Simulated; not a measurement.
TiNCl, relaxation

Run with:

```bash
dft run input.yaml --threads 2 --pin off --max-ram 2560MiB --backend cpu --events-out ev --progress --plain --runs-dir out
```

The input file (plane waves):

```yaml
crystal:
  lattice:
    - [3.94192, 0.0, 0.0]
    - [0.0, 3.262071, 0.0]
    - [0.0, 0.0, 7.812751]
  atoms:
    - { symbol: Cl, position: [0.0, 0.0, 0.33] }
    - { symbol: Cl, position: [0.5, 0.5, 0.67] }
    - { symbol: "N", position: [0.0, 0.0, 0.95] }
    - { symbol: "N", position: [0.5, 0.5, 0.05] }
    - { symbol: Ti, position: [0.0, 0.5, 0.1], spin: 1, spin_axis: [0.0, 0.0, 1.0] }
    - { symbol: Ti, position: [0.5, 0.0, 0.9], spin: 1, spin_axis: [0.0, 0.0, 1.0] }
  symmetry: { tolerance: 0.0003 }
kpoints:
  mp_grid: { grid: [6, 6, 4], shift: [0, 0, 0] }
magnetization:
  noncollinear: true
  spin_orbit: true
scf:
  occupations: { method: fermi_dirac, width: 0.0375 }
  lower_state_search: "off"
hamiltonian:
  pseudopotentials: { kind: paw_fr }
  xc: pbe
basis:
  ecutwfc: 420
  fft_grid_basis: typed
relax:
  max_steps: 60
  cell: { p_target: 0.0 }
  f_tol: 0.03
output:
  forces: true
  stress: true
  eigenvalues: true
  bader: true
  populations: true
  elf: true
  write_potential: true
  volumetric_format: npy
  dos:
    e_range: [-12, 8]
    de: 0.05
    projected: { site_lists: { Cl: [Cl], "N": ["N"], Ti: [Ti] } }
    method: { smearing: { sigma: 0.1, scheme: gaussian } }
checkpoint:
  read: saved_state
```

Origin of the cell: a database entry, scaled a little.

The saved state is a converged single point of the same cell.

Steps («new basis» is an SCF on plane waves selected anew at the same cell):

| step | ΔF (meV/atom) | max force component (eV/Å) | P (GPa) | volume (Å³) | SCF iterations | step was |
| --- | --- | --- | --- | --- | --- | --- |
| 1 | 0.0 | 0.542 | 1.98 | 100.46 | 12 | accepted |
| 2 | -7.2 | 0.146 | 0.50 | 106.22 | 9 | accepted |
| 3 | -7.8 | 0.107 | -0.08 | 107.37 | 8 | accepted |
| 4 | -8.0 | 0.023 | -0.05 | 108.00 | 7 | accepted |
| 5 | -8.0 | 0.012 | 0.00 | 108.17 | 7 | accepted |
| 6 | -10.7 | 0.012 | 0.22 | 108.17 | 7 | new basis |
| 7 | -11.0 | 0.004 | 0.09 | 109.88 | 8 | accepted |
| 8 | -10.8 | 0.014 | 0.10 | 111.99 | 9 | accepted |
| 9 | -10.7 | 0.024 | -0.10 | 112.40 | 7 | accepted |
| 10 | -10.7 | 0.001 | 0.00 | 112.43 | 7 | accepted |
| 11 | -11.8 | 0.001 | 0.03 | 112.43 | 6 | new basis |
| 12 | -11.7 | 0.005 | 0.04 | 113.69 | 9 | accepted |
| 13 | -11.5 | 0.006 | 0.02 | 114.53 | 9 | accepted |
| 14 | -11.5 | 0.002 | 0.00 | 114.53 | 6 | accepted |
| 15 | -12.0 | 0.002 | 0.00 | 114.53 | 5 | new basis |

Before:

Space group Pmmn (No. 59); the run's cell has a = 3.942 Å, b = 3.262 Å, c = 7.813 Å, α = 90.00°, β = 90.00°, γ = 90.00°. Shortest distances: N–Ti 2.01 Å, Cl–Ti 2.43 Å, N–N 2.67 Å, Cl–N 2.97 Å, Ti–Ti 3.00 Å, Cl–Cl 3.26 Å.

The relaxed structure.

Space group Pmmn (No. 59); the run's cell has a = 3.957 Å, b = 3.276 Å, c = 8.836 Å, α = 90.00°, β = 90.00°, γ = 90.00°. Shortest distances: N–Ti 2.00 Å, Cl–Ti 2.47 Å, N–N 2.68 Å, Cl–N 2.99 Å, Ti–Ti 2.99 Å, Cl–Cl 3.28 Å.

```yaml
crystal:
  lattice:
    - [3.95690, 0.00000, 0.00000]
    - [0.00000, 3.27577, 0.00000]
    - [0.00000, 0.00000, 8.83587]
  atoms:
    - { symbol: Cl, position: [0.00000, 0.00000, 0.29588] }
    - { symbol: Cl, position: [0.50000, 0.50000, 0.70412] }
    - { symbol: N, position: [0.00000, 0.00000, 0.95753] }
    - { symbol: N, position: [0.50000, 0.50000, 0.04247] }
    - { symbol: Ti, position: [0.00000, 0.50000, 0.08715] }
    - { symbol: Ti, position: [0.50000, 0.00000, 0.91285] }
```

```yaml
Free_energy_lowered_by: 12.0 meV/atom
Volume_change: 14.00 %
Final_pressure: 0.00 GPa
Relaxation_steps_listed: 15
Gap_on_the_mesh: 0.59 eV
```

Caveats: a starting moment was lost; no dispersion correction, so spacings can come out too large where layers or molecules are weakly bound; the relaxation held the start's symmetry, so the end may be a saddle point.

The run took 8.2 min on 2 threads of AMD EPYC 9R14 (Zen 4) (shared host), peak memory 1.1 GiB, from a saved density.
